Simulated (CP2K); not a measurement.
Crystal: TiSi.

```
CELL_PARAMETERS angstrom
3.79895 0.00000 0.00000
0.00000 2.80027 0.00000
0.00000 0.46896 2.76073
ATOMIC_POSITIONS crystal
Ti 0.00000 0.04484 0.04484
Si 0.50000 0.55666 0.55666
```

The cell comes from a database or a generator and needn't be the stable form of this composition.

Base run:

| Item | Value |
| --- | --- |
| Program | CP2K 2026.2 |
| Functional | r2SCAN |
| Potentials or basis | POTENTIAL_UZH Ti GTH-SCAN-q12, Si GTH-SCAN-q4; TZVP-MOLOPT-SCAN-GTH basis |
| Density cutoff | 9184 eV |
| k mesh | 7 × 10 × 10 |
| Occupations | fermi-dirac, width 0.05 eV |
| Spin | no spin polarisation |

Its results: band gap on the k mesh none (metal or under the smearing width); pressure -1.7 GPa; largest force 0.047 eV/Å.

Task: After a change of settings the same cell gave: band gap on the k mesh none (metal or under the smearing width); pressure -4.6 GPa; largest force 0.048 eV/Å. Which change was it?
A. dispersion from none to D4
B. dispersion from none to D3(BJ)
C. dispersion from none to rVV10

Result: B.

Dispersion adds attraction, which lowers the pressure at fixed volume and, as a term added to the energy, leaves the levels alone.

Caveats: the basis of atomic orbitals isn't converged, which shifts pressures, moduli and gaps; pairwise dispersion overbinds metals, which lowers pressure and volume (some runs).

Time and hardware: 5 timed runs behind this (inputs of 2 atoms) needed 3.4 to 3.8 min of wall time each (median 3.5 min), on one thread of Arm Neoverse V1. Among them: r2SCAN single point, 3.4 min; r2SCAN+D3(BJ) single point, 3.4 min; r2SCAN+D4 single point, 3.5 min. Launch command: `OMP_NUM_THREADS=1 cp2k.psmp -i tisi_scf.inp -o tisi_scf.out`. This isn't a like-for-like benchmark. The hosts were shared with other jobs, which can slow a run.
